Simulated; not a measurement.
This session for relaxations under a series of pressures of TiAs, space group P6_3/mmc with the program's Python interface holds a mistake.

Notebook, run cell by cell (the value of a cell's last expression is shown):

**Cell 1**
```python
import dft as az
import numpy as np
```

**Cell 2**
```python
XC = "LDA"
KMESH = (7, 7, 4)
SMEARING_WIDTH = 0.1
SCF_TOL = 1e-09

def edges_and_angles(cell):
    cell = np.asarray(cell)
    a, b, c = np.linalg.norm(cell, axis=1)
    cosines = cell[1] @ cell[2] / (b * c), cell[0] @ cell[2] / (a * c), cell[0] @ cell[1] / (a * b)
    return (a, b, c, *np.degrees(np.arccos(cosines)))

cell = (
    az.Lattice.from_parameters(3.680188, 3.680188, 6.023667, alpha=90, beta=90, gamma=120)
    .space_group(194)
    .atom("Ti", [0.0, 0.0, 0.5])
    .atom("As", [2 / 3, 1 / 3, 0.75])
)
```

**Cell 3**
```python
[site.symbol for site in cell.resolved().sites]
```
Output:
```text
['Ti', 'Ti', 'As', 'As']
```

**Cell 4**
```python
calc = (
    cell.calculation()
    .functional(XC)
    .basis(41 * az.Ry)
    .kpoints(*KMESH)
    .occupations(az.OccupationsMethod.FERMI_DIRAC, width=SMEARING_WIDTH)
    .scf(tolerance=SCF_TOL)
)
```

**Cell 5**
```python
rows = []
for pressure in [-2, 0, 2, 5, 10]:
    out = calc.relax(cell=True, pressure=pressure, max_steps=30, fix_cell=["isif"]).run(threads=1)
    cell = out.lattice.cell_ang
    n_atoms = len(out.lattice.sites)
    volume = abs(np.linalg.det(cell)) / n_atoms
    enthalpy = out.report["free_energy_ev"] / n_atoms + pressure * volume / 160.21766
    rows.append((pressure, volume, enthalpy, *edges_and_angles(cell)))
    print(f"{pressure} GPa done: {volume:.4f} A^3/atom")

print(" P (GPa)  V (A^3/atom)  H (eV/atom)     a       b       c")
for row in rows:
    print("{:8.1f} {:12.4f} {:14.5f} {:7.4f} {:7.4f} {:7.4f}".format(*row[:6]))
p, v = np.array([row[0] for row in rows], float), np.array([row[1] for row in rows])
print("mean bulk modulus between rows (GPa):", np.round(-np.diff(p) / np.diff(np.log(v)), 1))
```
Output:
```text
Traceback (most recent call last):
  File "<cell 5>", line 3, in <module>
    out = calc.relax(cell=True, pressure=pressure, max_steps=30, fix_cell=["isif"]).run(threads=1)
          ~~~~~~~~~~^^^^^^^^^^^^^^^^^^^^^^^^^^^^^^^^^^^^^^^^^^^^^^^^^^^^^^^^^^^^^^^
  ...
dft.errors.InputError: .relax(fix_cell[0]='isif'): not one of a, b, c, alpha, beta, gamma, b/a, c/a, c/b, volume, angles, shape  [relax.cell.fix[]]
```

What is wrong, and how is it mended?

The fault: unknown cell word. The correction:

```diff
--- before
+++ after
@@
 for pressure in [-2, 0, 2, 5, 10]:
-    out = calc.relax(cell=True, pressure=pressure, max_steps=30, fix_cell=["isif"]).run(threads=1)
+    out = calc.relax(cell=True, pressure=pressure, max_steps=30).run(threads=1)
     cell = out.lattice.cell_ang
```

The cells in order, each with its output:

(earlier cells as before)

```python
rows = []
for pressure in [-2, 0, 2, 5, 10]:
    out = calc.relax(cell=True, pressure=pressure, max_steps=30).run(threads=1)
    cell = out.lattice.cell_ang
    n_atoms = len(out.lattice.sites)
    volume = abs(np.linalg.det(cell)) / n_atoms
    enthalpy = out.report["free_energy_ev"] / n_atoms + pressure * volume / 160.21766
    rows.append((pressure, volume, enthalpy, *edges_and_angles(cell)))
    print(f"{pressure} GPa done: {volume:.4f} A^3/atom")

print(" P (GPa)  V (A^3/atom)  H (eV/atom)     a       b       c")
for row in rows:
    print("{:8.1f} {:12.4f} {:14.5f} {:7.4f} {:7.4f} {:7.4f}".format(*row[:6]))
p, v = np.array([row[0] for row in rows], float), np.array([row[1] for row in rows])
print("mean bulk modulus between rows (GPa):", np.round(-np.diff(p) / np.diff(np.log(v)), 1))
```

    DeckWarning: relax.cell: scf.convergence.dr2_threshold = 1e-9 eV is looser than the 4e-10 eV advised for a relaxation that steers and ends on the stress (1e-10 eV for each atom of the cell: 4). What an SCF threshold leaves in a stress goes as its square root, and in the free energy as the threshold itself, and one threshold admits the most on a small cell: of the crystals measured, under no [...]
    -2 GPa done: 16.9018 A^3/atom
    0 GPa done: 16.6413 A^3/atom
    2 GPa done: 16.4008 A^3/atom
    5 GPa done: 16.0696 A^3/atom
    10 GPa done: 15.5779 A^3/atom
     P (GPa)  V (A^3/atom)  H (eV/atom)     a       b       c
        -2.0      16.9018    -3613.21235  3.5918  3.5918  6.0511
         0.0      16.6413    -3613.00302  3.5678  3.5678  6.0384
         2.0      16.4008    -3612.79683  3.5451  3.5451  6.0274
         5.0      16.0696    -3612.49293  3.5134  3.5134  6.0130
        10.0      15.5779    -3611.99934  3.4642  3.4642  5.9957
    mean bulk modulus between rows (GPa): [128.8 137.3 147.1 160.9]

Absolute energies stand on the zero of these potentials, so only differences at equal settings mean something. At a fixed pressure a relaxation lowers the enthalpy F + PV, while F alone can rise. For a metal this k-point mesh is coarse: on a finer one energies can move by several to tens of meV an atom and pressures by half a GPa or more, differences at one mesh by less. This cell is a computed structure, which may not be the phase found in nature. Warnings are shown shortened and without file and line. Symmetry holds the cell in this phase, whether or not it is the stable one at each pressure. It ran for 110 s on 1 thread of Arm Neoverse V2, with other jobs on the host, peak memory 0.47 GiB.
